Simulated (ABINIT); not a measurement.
The system is Ag2S.

```xyz
3
Lattice="0.0000 3.1240 3.1240 3.1240 0.0000 3.1240 3.1240 3.1240 0.0000" Properties=species:S:1:pos:R:3 pbc="T T T"
Ag    1.5620    1.5620    1.5620
Ag    4.6860    4.6860    4.6860
S     0.0000    0.0000    0.0000
```

The cell is a database's computed one.

Program: ABINIT 10.8.3 (patched build). Alike in all runs: no spin polarisation; cell as given; cutoff (eV) 544; smearing fermi-dirac 0.05 eV.

Problem. Order these runs on this cell by their pressure, lowest first.
A. level PBEsol; potentials or basis JTH PAW PBE v2.0; k mesh 3 × 3 × 3; mesh quality coarse
B. level BLYP; potentials or basis JTH PAW PBE v2.0; k mesh 7 × 7 × 7; mesh quality not flagged
C. level RPBE; potentials or basis JTH PAW PBE v2.0; k mesh 7 × 7 × 7; mesh quality not flagged
D. level PW91; potentials or basis JTH PAW PBE v2.0; k mesh 7 × 7 × 7; mesh quality not flagged
E. level LDA; potentials or basis JTH PAW LDA v2.0; k mesh 4 × 4 × 4; mesh quality coarse

Solution. E (-7.7 GPa), A (-4.2 GPa), D (-0.5 GPa), C (2.7 GPa), B (5.0 GPa).

Caveats: some runs use coarse meshes; the PAW data sets were made with another functional, which shifts forces and pressure a little (some runs).

Runs at the PBE level aren't shown here.

Wall time of the runs with 3 atoms in the input: LDA single point, 7.4 s; PBEsol single point, 12 s; PW91 band structure, 80 s; RPBE band structure, 95 s; BLYP band structure, 2.1 min. They ran on one thread of Arm Neoverse V1 or Arm Neoverse V2. The times give a sense of scale, and aren't a controlled comparison. The hosts were shared with other jobs, which can slow a run.
